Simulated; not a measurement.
Theory: DFT PBE, scalar-relativistic, plane waves, PAW. All cells share a 420 eV cutoff and Γ-centred k meshes spaced at most about 0.3 Å⁻¹ (about 0.25 or finer for metals, 2π included). No spin polarisation.

These are static total energies at zero pressure.

Two relaxed structures of BiSb:

A.

```xyz
2
Lattice="3.8887 0.0000 0.0000 0.0000 3.8887 0.0000 0.0000 0.0000 3.8887" Properties=species:S:1:pos:R:3 pbc="T T T"
Sb    0.0000    0.0000    0.0000
Bi    1.9444    1.9444    1.9444
```

B.

```xyz
4
Lattice="0.0000 3.8944 3.8944 3.8944 0.0000 3.8944 3.8944 3.8944 0.0000" Properties=species:S:1:pos:R:3 pbc="T T T"
Sb    0.0000    0.0000    0.0000
Sb    1.9472    1.9472    1.9472
Bi    3.8944    3.8944    3.8944
Bi    5.8416    5.8416    5.8416
```

Problem. Which would you expect to be lower, and how large is the difference?

Solution. A is lower, by 20 meV/atom. A has the caesium chloride type, space group Pm-3m (No. 221), 29.4 Å³/atom and no gap on its mesh; B has the NaTl (B32) type, space group Fd-3m (No. 227), 29.5 Å³/atom and no gap. Counting Sb atoms around Bi (those within 1.25 times the shortest such distance or 1.15 times the sum of covalent radii; a plus sign parts nearer from farther groups), A has Bi 8 and B has Bi 4+6. Even the lower one lies +0.18 eV/atom against the reference forms of the elements (uncorrected), so neither is stable at this level. In A, Sb is surrounded by 8 Bi at 3.37 Å and 6 Sb at 3.89 Å; Bi has 8 Sb at 3.37 Å and 6 Bi at 3.89 Å. In B, Sb has 4 Bi at 3.37 Å, 4 Sb at 3.37 Å and 6 Bi at 3.89 Å; around Bi lie 4 Bi at 3.37 Å, 4 Sb at 3.37 Å and 6 Sb at 3.89 Å. Both come from invented guesses. The lowest form computed isn't among them: it has space group R3m (No. 160), 34.5 Å³/atom, is reached from a Materials Project cell and lies 184 meV/atom below the best shown.

For metals, differences of a few meV/atom aren't resolved. Spin–orbit coupling, which can matter for Bi and Sb, is left out. The zero gap of Pm-3m, Fd-3m may come from the functional, which often closes small gaps. Cells relaxed within their symmetry can be saddle points. Some types were kept out of the candidates beforehand, so the set may lack a known form.
